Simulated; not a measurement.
CdPdF6, relaxation

input.yaml:

```yaml
crystal:
  lattice:
    - [5.103271, 0.0, 0.0]
    - [-2.551636, 4.419564, 0.0]
    - [-2.551636, 1.473188, 4.818643]
  atoms:
    - { symbol: F, position: [0.25, 0.083, 0.751] }
    - { symbol: F, position: [0.917, 0.416, 0.751] }
    - { symbol: F, position: [0.584, 0.75, 0.751] }
    - { symbol: F, position: [0.75, 0.917, 0.249] }
    - { symbol: F, position: [0.083, 0.584, 0.249] }
    - { symbol: F, position: [0.416, 0.25, 0.249] }
    - { symbol: Cd, position: [0.5, 0.5, 0.5] }
    - { symbol: Pd, position: [0.0, 0.0, 0.0] }
  symmetry: { tolerance: 0.0003 }
kpoints:
  mp_grid: { grid: [4, 4, 4], shift: [0, 0, 0] }
magnetization:
  spin_polarized: false
scf:
  occupations: { method: fermi_dirac }
  lower_state_search: "off"
hamiltonian:
  pseudopotentials: { kind: paw }
  xc: pbe
basis:
  ecutwfc: 420
  fft_grid_basis: typed
relax:
  max_steps: 80
  f_tol: 0.03
output:
  forces: true
  stress: true
  eigenvalues: true
  bader: true
  populations: true
  elf: true
  write_potential: true
  volumetric_format: npy
  dos:
    e_range: [-12, 8]
    de: 0.05
    projected: { site_lists: { Cd: [Cd], F: [F], Pd: [Pd] } }
checkpoint:
  read: saved_state
```

Launch command:

```bash
dft run input.yaml --threads 2 --pin off --max-ram 3584MiB --backend cpu --events-out ev --progress --plain --runs-dir out
```

Origin of the cell: a database entry, scaled a little.

The smearing width isn't typed, so it takes its default of 0.1 eV.

The saved state is a converged single point of the same cell.

Steps:

| step | ΔF (meV/atom) | max force component (eV/Å) | SCF iterations | step was |
| --- | --- | --- | --- | --- |
| 1 | 0.0 | 1.992 | 7 | accepted |
| 2 | -146.4 | 0.844 | 6 | accepted |
| 3 | -168.9 | 0.308 | 6 | accepted |
| 4 | -172.2 | 0.023 | 6 | accepted |
| 5 | -172.2 | 0.023 | 4 | accepted |

Before:

Space group R-3 (No. 148); the run's cell has a = 5.103 Å, b = 5.103 Å, c = 5.648 Å, α = 63.14°, β = 116.86°, γ = 120.00°. Shortest distances: F–Pd 2.08 Å, Cd–F 2.09 Å, F–F 2.94 Å.

The relaxed structure.

Space group R-3 (No. 148); the run's cell has a = 5.103 Å, b = 5.103 Å, c = 5.648 Å, α = 63.14°, β = 116.86°, γ = 120.00°. Shortest distances: F–Pd 1.93 Å, Cd–F 2.24 Å, F–F 2.72 Å.

```
CELL_PARAMETERS angstrom
5.10327 0.00000 0.00000
-2.55164 4.41956 0.00000
-2.55164 1.47319 4.81864
ATOMIC_POSITIONS crystal
F 0.22031 0.05960 0.76648
F 0.94040 0.39423 0.76648
F 0.60577 0.77969 0.76648
F 0.77969 0.94040 0.23352
F 0.05960 0.60577 0.23352
F 0.39423 0.22031 0.23352
Cd 0.50000 0.50000 0.50000
Pd 0.00000 0.00000 0.00000
```

```yaml
Free_energy_lowered_by: 172.2 meV/atom
Final_pressure: 2.65 GPa
Relaxation_steps_listed: 5
Gap_on_the_mesh: 1.86 eV
```

Caveats: the SCF threshold is looser than advised for a stress; the relaxation held the start's symmetry, so the end may be a saddle point.

It ran for 32 s on 2 threads of Intel(R) Xeon(R) Platinum 8488C (Sapphire Rapids), with other jobs on the host, peak memory 0.59 GiB, from a saved density.
